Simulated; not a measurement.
**ScCd (Pm-3m) as a metal**

```xyz
2
Lattice="3.4853 0.0000 0.0000 0.0000 3.4853 0.0000 0.0000 0.0000 3.4853" Properties=species:S:1:pos:R:3 pbc="T T T"
Sc    1.7427    1.7427    1.7427
Cd    0.0000    0.0000    0.0000
```

Unless marked otherwise, the numbers come from PBEsol, all-electron LAPW, with spin-orbit coupling. k mesh 10×10×10, fine mesh 12×12×12, Fermi-Dirac smearing of 0.100 eV, basis error target 1 meV/atom. The cell was relaxed by PAW under this functional. This phase needn't be the one found at ambient conditions.

Levels and slopes are solved on a 12×12×12 mesh, and each state is taken as quadratic over its cell.

(1) What is the density of states at the Fermi level, and which bare Sommerfeld coefficient follows?

(2) What Drude plasma energy and σ/τ do the band velocities give?

(3) Which bands cross the Fermi level, and what do they carry?

(4) Map the plane k₃ = 1/2 of the mesh: how many bands lie under the Fermi level at each point, counted from the least on the plane?

(5) Tabulate the nesting function ξ(q) = Σ δ(ε_k) δ(ε_k+q) on the lines that the mesh holds, over its zone mean.

(6) What does PAW give for the same cell?

(7) And without spin-orbit coupling?

## Answers

(1) N(E_F) = 0.925 states/eV/atom (both spins), so γ = (π²/3) k_B² N(E_F) = 2.18 mJ/(mol-atom K²) without electron-phonon or spin-fluctuation enhancement.

(2) (ħω_p,α)² = (e²/ε₀VN_k) Σ_nkσ (∂E/∂k_α)² δ(E − E_F) gives ħω_p = (4.10, 4.10, 4.10) eV along x, y, z, and σ/τ = ε₀ω_p² = 3.43×10²⁰ Ω⁻¹m⁻¹s⁻¹ along x. Weighted by the density of states, the mean Fermi speed is 0.344×10⁶ m/s; the surface has an area of 12.3 Å⁻² for each spin direction.

(3) 

```tsv
band	filled part	N (states/eV/cell)	speed (10⁶ m/s)	5th to 95th percentile	area (Å⁻²)	filling
1	0.97	0.277	0.212	0.09 to 0.36	2.26	nearly full
2	0.97	0.277	0.212	0.09 to 0.36	2.26	nearly full
3	0.53	0.648	0.401	0.16 to 0.60	10	partly filled
4	0.53	0.648	0.401	0.16 to 0.60	10	partly filled
```

(4) k₁ runs to the right and k₂ upwards, each from −½ to ½ with 0 in the middle (the axes needn't be at right angles):
```
222222222222
222222222222
222200000222
222000000022
222000000022
222000000022
222000000022
222000000022
222200000222
222222222222
222222222222
222222222222
```

(5) The deltas are Gaussians of 0.1 to 0.2 eV, set by mesh and band speed, and are averaged over mesh cells, which smears them further. ξ grows towards q = 0 in any metal, and zigzags from point to point can be the mesh's; no second mesh was run.

* Fine mesh: 12, 12, 12

| line | part | nesting |
| --- | --- | --- |
| Gamma-X | 0.167 | 2.38 |
| Gamma-X | 0.333 | 1.972 |
| Gamma-X | 0.5 | 1.734 |
| Gamma-X | 0.667 | 1.507 |
| Gamma-X | 0.833 | 1.056 |
| Gamma-X | 1 | 1.055 |
| X-M | 0 | 1.055 |
| X-M | 0.167 | 1.059 |
| X-M | 0.333 | 0.957 |
| X-M | 0.5 | 0.9216 |
| X-M | 0.667 | 0.9351 |
| X-M | 0.833 | 0.9439 |
| X-M | 1 | 0.8268 |
| M-Gamma | 0 | 0.8268 |
| M-Gamma | 0.167 | 1.045 |
| M-Gamma | 0.333 | 1.107 |
| M-Gamma | 0.5 | 1.259 |
| M-Gamma | 0.667 | 1.483 |
| M-Gamma | 0.833 | 1.964 |
| Gamma-R | 0.167 | 1.695 |
| Gamma-R | 0.333 | 1.154 |
| Gamma-R | 0.5 | 0.9087 |
| Gamma-R | 0.667 | 0.7321 |
| Gamma-R | 0.833 | 0.5386 |
| Gamma-R | 1 | 0.6099 |
| R-X | 0 | 0.6099 |
| R-X | 0.167 | 0.4692 |
| R-X | 0.333 | 0.5867 |
| R-X | 0.5 | 0.7056 |
| R-X | 0.667 | 0.8542 |
| R-X | 0.833 | 1.066 |
| R-X | 1 | 1.055 |
| R-M | 0 | 0.6099 |
| R-M | 0.167 | 0.4821 |
| R-M | 0.333 | 0.537 |
| R-M | 0.5 | 0.6214 |
| R-M | 0.667 | 0.6178 |
| R-M | 0.833 | 0.6348 |
| R-M | 1 | 0.8268 |

(6) N(E_F) = 0.925 states/eV/atom and ħω_p,x = 4.10 eV.

(7) N(E_F) = 0.967 states/eV/atom and ħω_p,x = 4.22 eV, on a 16×16×16 mesh.

Limits of these numbers: these sums move with the mesh, by several per cent and more for small sheets; the frozen-core PAW files of the compared runs were fitted under PBE, their cores solved anew for this functional.

Wall times with 2 atoms in the input: PBEsol band structure, 66 s; PBEsol band structure with spin-orbit coupling (2 runs), 31 s to 2.2 min each. They ran on one thread of AMD EPYC 7B13 (Zen 3). Launch command: `dft run input.yaml --threads 1 --pin off --max-ram 3072MiB --backend cpu --events-out ev --progress --plain --runs-dir out`. The times give a sense of scale, and aren't a controlled comparison. The hosts were shared, so the times are rough. The program was a development build.
